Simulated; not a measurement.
# YS: hydrostatic pressure series

Method: DFT PBE, scalar-relativistic, plane waves, PAW. (420 eV cutoff, 14×14×14 k-mesh, Gaussian smearing of 0.10 eV, no spin polarisation)

Reference structure (relaxed):

```
Y S
1.0
     0.00000    2.76486    2.76486
     2.76486    0.00000    2.76486
     2.76486    2.76486    0.00000
Y S
1 1
Direct
  0.50000 0.50000 0.50000
  0.00000 0.00000 0.00000
```

Cell and atoms are relaxed at each pressure within the symmetry of the start, at zero temperature, so transitions that lower the symmetry aren't seen. The k-mesh given is that at zero pressure and may differ at others. a, b and c are the lengths of the cell vectors above. ΔH is E + PV over the energy at zero pressure.

A cell with an odd number of electrons and no spin polarisation is a metal by construction and may be lower with spin.

| P (GPa) | V (Å³/atom) | V/V0 | a (Å) | b (Å) | c (Å) | ΔH (eV/atom) |
| --- | --- | --- | --- | --- | --- | --- |
| -1 | 21.37 | 1.011 | 3.924 | 3.924 | 3.924 | -0.133 |
| 0 | 21.14 | 1.000 | 3.910 | 3.910 | 3.910 | 0.000 |
| 1 | 20.93 | 0.990 | 3.897 | 3.897 | 3.897 | 0.131 |
| 4 | 20.31 | 0.961 | 3.859 | 3.859 | 3.859 | 0.517 |
| 12 | 19.08 | 0.903 | 3.779 | 3.779 | 3.779 | 1.499 |
| 25 | 17.65 | 0.835 | 3.682 | 3.682 | 3.682 | 2.985 |
| 50 | 15.86 | 0.750 | 3.553 | 3.553 | 3.553 | 5.588 |
| 90 | 14.10 | 0.667 | 3.416 | 3.416 | 3.416 | 9.309 |

Run times: 8 of the runs behind this (inputs of 2 atoms) needed 3.7 to 17 s of wall time each (median 6.7 s), on one thread of Arm Neoverse V1 (where recorded). Of these: PBE cell relaxation, 17 s. Launch command of the longest: `dft run input.yaml --threads 1 --pin off --max-ram 2560MiB --backend cpu --events-out ev --progress --plain --runs-dir out`. Some hosts were shared, and the program was a development build.
